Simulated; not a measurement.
A plane-wave DFT run (scalar-relativistic PAW potentials unless the input names others): input and command.

```yaml
crystal:
  lattice:
    - [-1.65128, 1.65128, 1.65128]
    - [1.65128, -1.65128, 1.65128]
    - [3.30256, 3.30256, 0.0]
  atoms:
    - { symbol: Ta, position: [0.0160581514, -0.0160581514, 0.0] }
    - { symbol: Ta, position: [0.4839418486, 0.5160581514, 0.5] }
basis:
  ecutwfc: 420
kpoints:
  mp_grid: { grid: [18, 18, 10] }
hamiltonian:
  xc: lda
scf:
  max_iter: 50
output:
  forces: true
  eigenvalues: true
  stress: true
```

```bash
dft run input.yaml --threads 2 --pin off --max-ram 5120MiB --backend cpu --events-out ev --progress --plain --runs-dir out
```

What is wrong with this input?

The program refuses it, because of no occupation method (scf.occupations: {"method": "gaussian", "width": 0.15} → not typed). With the sound run's settings it is accepted.

Abridged log:
```
Error: YAML parse error: `scf.occupations.method` is required: fixed only where the cell keeps a band gap throughout the run, explicit beside scf.occupations.values (under evaluate: without them), else a smearing such as fermi_dirac (scf.occupations.width is optional; its entry in the input reference gives the default)
```